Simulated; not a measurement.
# CuCl: response to strain

Aim: deform CuCl (equal xy, yz and zx engineering shear strains of +1 %) and compute stress, forces and field gradients with LAPW, PAW and all-electron datasets made for the crystal.

Method: DFT PBEsol, scalar-relativistic.

1 further run of the same task is left out (it didn't finish). Runs told in other sessions of the task aren't counted.

### 1 The starting structure

It takes space group P6_3mc (No. 186, hexagonal). Conventional cell: a = 3.910 Å, b = 3.910 Å, c = 6.420 Å, α = 90.00°, β = 90.00°, γ = 120.00°. Around Cu (site symmetry 3m) lie 4 Cl at 2.38 to 2.47 Å. Cl (site symmetry 3m) has 4 Cu at 2.38 to 2.47 Å in its first shell of neighbours.

Coordinates:

```
Cu Cl
1.0
     3.91000    0.00000    0.00000
    -1.95500    3.38616    0.00000
     0.00000    0.00000    6.42000
Cu Cl
2 2
Direct
  0.33333 0.66667 0.00000
  0.66667 0.33333 0.50000
  0.33333 0.66667 0.38500
  0.66667 0.33333 0.88500
```

Atoms are numbered in the order of the input: Cu1, Cu2, Cl3, Cl4.

### 2 The deformed structure

Space group P6_3mc before, P1 after.

### 3 All-electron LAPW

Input file input.yaml:

```yaml
crystal:
  lattice:
    - [3.9100002906, 0.0195500014, 0.0195500014]
    - [-1.9380693474, 3.3763845798, 0.0071557972]
    - [0.0321, 0.0321, 6.42]
  atoms:
    - { symbol: Cu, position: [0.3333333333, 0.6666666667, 0.0] }
    - { symbol: Cu, position: [0.6666666667, 0.3333333333, 0.5] }
    - { symbol: Cl, position: [0.3333333333, 0.6666666667, 0.385] }
    - { symbol: Cl, position: [0.6666666667, 0.3333333333, 0.885] }
kpoints:
  mp_grid: { grid: [12, 12, 7] }
  band_path:
    path:
      - [0.0, 0.0, 0.0]
      - [0.0, -0.5, 0.0]
      - [0.0, 0.0, 0.5]
      - [0.0, 0.0, 0.0]
      - [-0.5, 0.0, 0.0]
      - [-0.5, 0.5, -0.5]
      - [0.0, 0.0, 0.0]
      - [-0.5, 0.0, -0.5]
      - [-0.5, 0.5, 0.0]
    npoints: 5
scf:
  occupations: { method: fermi_dirac, width: 0.03 }
hamiltonian:
  xc: pbesol
  pseudopotentials: { kind: all_electron, lapw: { basis_error: 0.001 } }
output:
  forces: true
  stress: true
  eigenvalues: true
```

Run with:

```
$ dft run input.yaml --threads 1 --pin off --max-ram 6144MiB --backend cpu --events-out ev --progress --plain --runs-dir out
```

### 4 Frozen-core PAW

Input file input.yaml:

```yaml
crystal:
  lattice:
    - [3.9100002906, 0.0195500014, 0.0195500014]
    - [-1.9380693474, 3.3763845798, 0.0071557972]
    - [0.0321, 0.0321, 6.42]
  atoms:
    - { symbol: Cu, position: [0.3333333333, 0.6666666667, 0.0] }
    - { symbol: Cu, position: [0.6666666667, 0.3333333333, 0.5] }
    - { symbol: Cl, position: [0.3333333333, 0.6666666667, 0.385] }
    - { symbol: Cl, position: [0.6666666667, 0.3333333333, 0.885] }
kpoints:
  mp_grid: { grid: [12, 12, 7] }
scf:
  occupations: { method: fermi_dirac, width: 0.03 }
hamiltonian:
  xc: pbesol
  pseudopotentials: { kind: paw }
output:
  forces: true
  stress: true
  eigenvalues: true
  efg: { contact_densities: true }
```

### 5 Datasets made for this crystal

Edit input.yaml of step 4 so:

```diff
@@ -16,3 +16,3 @@
   xc: pbesol
-  pseudopotentials: { kind: paw }
+  pseudopotentials: { kind: all_electron, datasets: crystal }
 output:
```

(Steps that only read results are left out.)

Q: Predict the outcome of this session. Wanted: pressure; largest shear or deviatoric stress.

**Answer**, as computed:

| quantity | value |
| --- | --- |
| pressure | LAPW -5.88, PAW -5.90, crystal datasets -5.88 GPa |
| largest shear or deviatoric stress (LAPW) | 0.22 GPa |

The largest part of the stress beyond the pressure is 0.22 GPa in size, in the xy component; the atoms are carried along and not relaxed. No run of the undeformed cell stands beside it, so pressure and stress hold what the given cell had before the change, as far as its symmetry allows. PAW: stress within 0.03 GPa of LAPW, forces within 1 meV/Å. Crystal datasets: stress within 0.01 GPa of LAPW, forces within 1 meV/Å.

Cost: 3 timed runs behind this (inputs of 4 atoms) needed 2.1 to 15 min of wall time each, on one thread of Arm Neoverse V2. The hosts were shared, and the program was a development build.
